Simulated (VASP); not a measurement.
MnNi3 under changes of volume

One of the cells (11.828 Å³/atom); the others are scaled copies at fixed shape and fractional positions:

```
CELL_PARAMETERS angstrom
3.61680 0.00000 0.00000
0.00000 3.61680 0.00000
0.00000 0.00000 3.61680
ATOMIC_POSITIONS crystal
Ni 0.50000 0.50000 0.00000
Ni 0.50000 0.00000 0.50000
Ni 0.00000 0.50000 0.50000
Mn 0.00000 0.00000 0.00000
```

* Program: VASP 6.6.1
* Functional: PBE
* Potentials or basis: VASP PAW PBE potentials, release 64 (Ni, Mn_pv)
* Cutoff: 520 eV
* k mesh: 7 × 7 × 7
* Occupations: fermi-dirac, width 0.05 eV
* Spin: collinear spin, ferromagnetic start
* Starting moments: [1.0, 1.0, 1.0, 4.0] μB

| volume (Å³/atom) | energy over the lowest point (meV/atom) | pressure (GPa) | moment (μB per cell) |
| --- | --- | --- | --- |
| 10.900 | 10.00 | 7.4 | 4.65 |
| 11.132 | ? | ? | ? |
| 11.364 | 0.00 | -0.5 | 4.81 |
| 11.828 | 10.47 | -6.7 | 4.95 |
| 12.060 | 22.05 | -9.3 | 5.00 |
| 12.292 | 37.20 | -11.6 | 5.06 |

Q: What does the run at 11.132 Å³/atom give?

A: Energy over the lowest point 2.15 meV/atom; pressure 3.2 GPa; moment 4.74 μB per cell.

Worked out: A Birch-Murnaghan fit of order 3 (a polynomial in V^(-2/3)) to the other rows has its minimum at 11.34 Å³/atom with B0 = V·E''(V) = 174 GPa and B' = 4.7. It gives 2.13 meV/atom at 11.132 Å³/atom, against the run's 2.15, and -dE/dV = 3.4 GPa, against 3.2. A parabola through the other rows of the moment, of slope 0.345 μB per Å³/atom there, gives 4.73 μB, against the run's 4.74.

Energies are extrapolated to zero smearing.

Time and hardware: 6 timed runs behind this (PBE equation of state; inputs of 4 atoms) needed 68 to 72 s of wall time each (median 70 s), on one MPI rank of Intel Xeon Platinum 8259CL (Skylake/Cascade Lake). Launch command: `mpirun -np 1 vasp_std > vasp.out`. The hosts were shared with other jobs.
